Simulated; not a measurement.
# Si2Mo: the effect of functional

Crystal: Si2Mo.

```
CELL_PARAMETERS angstrom
-1.61060 1.61060 3.95653
1.61060 -1.61060 3.95653
1.61060 1.61060 -3.95653
ATOMIC_POSITIONS crystal
Mo 0.00000 0.00000 0.00000
Si 0.66700 0.66700 0.00000
Si 0.33300 0.33300 0.00000
```

The cell isn't the ideal one: volume scaled by 1.02.

Alike in all runs:

- Program: an electronic-structure code
- Task: single point
- Potentials or basis: all-electron LAPW, scalar-relativistic
- Basis error allowed: 0.002 eV/atom
- k mesh: 12 × 12 × 12
- Occupations: fermi-dirac, width 0.05 eV
- Spin: no spin polarisation

Task: One run gave: pressure -6.7 GPa; largest force 0.36 eV/Å. Which functional did it use?
A. LDA
B. r2SCAN
C. PBEsol

Result: C.

| functional | cutoff | pressure (GPa) | largest force (eV/Å) |
| --- | --- | --- | --- |
| LDA | 201 eV (chosen from the basis error) | -9.9 | 0.40 |
| PBEsol | 201 eV (chosen from the basis error) | -6.7 | 0.36 |
| r2SCAN | 202 eV (chosen from the basis error) | -5.5 | 0.39 |

Wall times with 3 atoms in the input: LDA single point, 20 s; PBEsol single point, 20 s; r2SCAN single point, 24 s. They ran on 2 threads of Arm Neoverse V2. Each time covers all that its run computed. The hosts were shared, and the program was a development build.
